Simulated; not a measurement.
The calculation used DFT PBE, scalar-relativistic, plane waves, PAW.

Cutoff 420 eV; k points 12×12×14 on the computed 3-atom cell (Γ-centred); Gaussian smearing, width 0.10 eV; no spin polarisation.

```
CELL_PARAMETERS angstrom
-1.81959 1.84108 4.52920
1.86375 -1.83216 4.54344
1.80906 1.82163 -4.52559
ATOMIC_POSITIONS crystal
Zr 0.00756 0.99348 0.00826
Au 0.67817 0.68337 0.01807
Au 0.31427 0.32314 0.97367
```

(1) Is this geometry at equilibrium? Which atom feels the largest force?

(2) Give all forces and the stress.

Spin–orbit coupling is left out, which can shift energies with elements as heavy as these.

## Answers

(1) It isn't. Atom 2 (Au) feels (-0.19, -0.17, -0.39) eV/Å, 0.465 eV/Å in size.

(2)
| atom | Fx | Fy | Fz |
| --- | --- | --- | --- |
| Zr1 | 0.004 | -0.139 | 0.315 |
| Au2 | -0.191 | -0.173 | -0.387 |
| Au3 | 0.188 | 0.312 | 0.072 |
Stress (GPa, compression positive):
```
-7.13  0.69 -0.12
 0.69 -7.21  0.21
-0.12  0.21 -8.64
```

The PBE single point behind this (3 atoms in its input) needed 81 s of wall time on one thread (processor not recorded). Command: `dft run input.yaml --threads 1 --pin off --max-ram 1331MiB --backend cpu --events-out ev --progress --plain --runs-dir out`. The program was a development build.
